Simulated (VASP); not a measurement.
A run of VASP 6.6.1 is set up as follows.

File POSCAR:

```
SrHfO3
1.0
    4.0947100000      0.0000000000      0.0000000000
    0.0000000000      4.0947100000      0.0000000000
    0.0000000000      0.0000000000      4.0947100000
Sr Hf O
1 1 3
Direct
    0.5000000000      0.5000000000      0.5000000000
    0.0000000000      0.0000000000      0.0000000000
    0.0000000000      0.5000000000      0.0000000000
    0.0000000000      0.0000000000      0.5000000000
    0.5000000000      0.0000000000      0.0000000000
```

Contents of INCAR.step1:

```
PREC = Accurate ; ENCUT = 520
EDIFF = 1E-5 ; ISMEAR = 0
SIGMA = 0.02 ; LREAL = F
LASPH = T ; NELM = 80
ALGO = Normal ; ISIF = 2
LWAVE = T ; LCHARG = F
LMAXMIX = 4 ; GGA = PE
```

Contents of INCAR.step2:

```
PREC = Accurate ; ENCUT = 520
EDIFF = 1E-6 ; ISMEAR = 0
SIGMA = 0.02 ; LREAL = F
LASPH = T ; NELM = 80
ALGO = Normal ; ISIF = 2
LWAVE = F ; LCHARG = F
LMAXMIX = 4 ; METAGGA = MBJ
ISTART = 1
```

File KPOINTS:

```
regular mesh
0
Gamma
  6 6 6
```

File KPOINTS_OPT:

```
path GXMGRX,MR
10
line-mode
reciprocal
 0.0000000000  0.0000000000  0.0000000000  G
 0.0000000000  0.5000000000  0.0000000000  X

 0.0000000000  0.5000000000  0.0000000000  X
 0.5000000000  0.5000000000  0.0000000000  M

 0.5000000000  0.5000000000  0.0000000000  M
 0.0000000000  0.0000000000  0.0000000000  G

 0.0000000000  0.0000000000  0.0000000000  G
 0.5000000000  0.5000000000  0.5000000000  R

 0.5000000000  0.5000000000  0.5000000000  R
 0.0000000000  0.5000000000  0.0000000000  X

 0.5000000000  0.5000000000  0.0000000000  M
 0.5000000000  0.5000000000  0.5000000000  R
```

Potentials or basis: VASP PAW PBE potentials, release 64 (Sr_sv, Hf_pv, O).

The run is started by

```bash
$ cat potpaw_PBE.64/Sr_sv/POTCAR potpaw_PBE.64/Hf_pv/POTCAR potpaw_PBE.64/O/POTCAR > POTCAR
$ cp INCAR.step1 INCAR
$ mpirun -np 1 vasp_std > vasp.out
$ cp INCAR.step2 INCAR
$ mpirun -np 1 vasp_std > vasp.out
```

Estimate the band gap on the k mesh.

5.28 eV, indirect (least direct gap 5.69 eV).

Predict the band gap along the path.

5.28 eV, indirect (least direct gap 5.69 eV).

Levels at the corners of the path, in eV from the valence-band top:
| point | band 17 | band 18 | band 19 | band 20 | band 21 | band 22 |
| --- | --- | --- | --- | --- | --- | --- |
| Γ | -0.41 | -0.41 | -0.41 | 5.28 | 5.28 | 5.28 |
| X | -1.43 | -0.59 | -0.59 | 5.93 | 7.80 | 7.81 |
| X | -1.43 | -0.59 | -0.59 | 5.93 | 7.80 | 7.80 |
| M | -1.29 | -1.00 | -0.06 | 7.63 | 7.83 | 7.83 |
| M | -1.29 | -1.00 | -0.06 | 7.63 | 7.83 | 7.83 |
| Γ | -0.41 | -0.41 | -0.41 | 5.28 | 5.28 | 5.28 |
| Γ | -0.41 | -0.41 | -0.41 | 5.28 | 5.28 | 5.28 |
| R | 0.00 | 0.00 | 0.00 | 7.20 | 7.20 | 7.20 |
| R | 0.00 | 0.00 | 0.00 | 7.20 | 7.20 | 7.20 |
| X | -1.43 | -0.59 | -0.59 | 5.93 | 7.80 | 7.81 |
| M | -1.29 | -1.00 | -0.06 | 7.63 | 7.83 | 7.83 |
| R | 0.00 | 0.00 | 0.00 | 7.20 | 7.20 | 7.20 |

Caveat: spin-orbit coupling is left out, which moves the levels of the heavy elements.

Run time: the TB-mBJ band structure behind this (5 atoms in its input) took 4.2 min of wall time on one MPI rank of Intel Xeon Platinum 8488C (Sapphire Rapids). The host was shared with other jobs, which can slow a run.
